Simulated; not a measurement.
**AgAu: the effect of functional**

The system is AgAu.

```
Au Ag
1.0
     1.45759    0.84154    4.73064
    -1.45759    0.84154    4.73064
     0.00000   -1.68308    4.73064
Au Ag
1 1
Direct
  0.50000 0.50000 0.50000
  0.00000 0.00000 0.00000
```

The cell comes from a database or a generator and needn't be the stable form of this composition.

Alike in all runs:

* Program: an electronic-structure code
* Task: projected density of states
* Potentials or basis: built-in PAW
* k mesh: 6 × 6 × 6
* Occupations: fermi-dirac, width 0.05 eV
* Spin: no spin polarisation

Question: One run gave: pressure -4.2 GPa. Which functional did it use?
A. PBEsol
B. PBE0
C. r2SCAN
D. HSE06
E. LDA

Answer: A.

```tsv
functional	cutoff	pressure (GPa)
LDA	420 eV (not typed: the program's choice for these potentials)	-8.7
PBEsol	420 eV (not typed: the program's choice for these potentials)	-4.2
r2SCAN	500 eV (not typed: the program's choice for these potentials)	0.5
HSE06	420 eV (not typed: the program's choice for these potentials)	1.9
PBE0	420 eV (not typed: the program's choice for these potentials)	2.1
r2SCAN0	500 eV (not typed: the program's choice for these potentials)	0.5
```

Caveats: all runs use coarse meshes; the PAW data sets come from PBE, with cores solved anew for the run's functional, which leaves a small shift of forces and pressure; the thresholds are loose for stress (some runs).

Timing: 6 timed runs behind this (inputs of 2 atoms) took 4.1 to 99 s of wall time each (median 37 s), on 2 threads of Intel Xeon at 2.5 GHz (Skylake/Cascade Lake). Launch command: `dft run input.yaml --threads 2 --pin off --max-ram 5632MiB --backend cpu --events-out ev --progress --plain --runs-dir out`. The hosts were shared with other jobs. The program was a development build.
